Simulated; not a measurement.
## Debugging a calculation of Te2Mo

Someone meant to compute Te2Mo with r2SCAN, plane waves and PAW and wrote this input.

```yaml
crystal:
  lattice:
    - [6.3616090156, 0.0, 0.0]
    - [0.0, 3.48040306, 0.0]
    - [-0.0857412231, 0.0, 36.1758904685]
  atoms:
    - { symbol: Te, position: [0.07915213, 0.75, 0.44347268] }
    - { symbol: Te, position: [0.92084787, 0.25, 0.55652732] }
    - { symbol: Te, position: [0.5707489, 0.25, 0.45929642] }
    - { symbol: Te, position: [0.4292511, 0.75, 0.54070358] }
    - { symbol: Mo, position: [0.81865244, 0.75, 0.50253463] }
    - { symbol: Mo, position: [0.18134756, 0.25, 0.49746537] }
basis:
  ecutwfc: 500
kpoints:
  mp_grid: { grid: [6, 10, 1] }
hamiltonian:
  xc: r2scan
  hubbard: { sites: [{ species: Fe, l: d, u_eff: 4.0 }] }
scf:
  occupations: { method: gaussian, width: 0.1 }
output:
  forces: true
  stress: true
  eigenvalues: true
```

Command:

```bash
dft run input.yaml --threads 1 --pin off --max-ram 2560MiB --backend cpu --events-out ev --progress --plain --runs-dir out
```

From the log:

```text
Error: inconsistent input (hamiltonian.hubbard.sites[].species, crystal.atoms): hamiltonian.hubbard: Fe is not a species of this cell
```

Question: What is wrong, and how is it cured?

Answer: The fault is a Hubbard U on a species that isn't in the cell. The entry names no atom of the cell. The cure is the entry removed.

Mended input, as a difference:

```diff
 hamiltonian:
-  hubbard: { sites: [{ species: Fe, l: d, u_eff: 4.0 }] }
```

The mended run converges, with a pressure of -0.01 GPa, a largest force of 0.084 eV/Å, no gap.

The mended run took 2.7 min on 1 thread of Intel(R) Xeon(R) Platinum 8488C (Sapphire Rapids) (shared host), peak memory 2.2 GiB.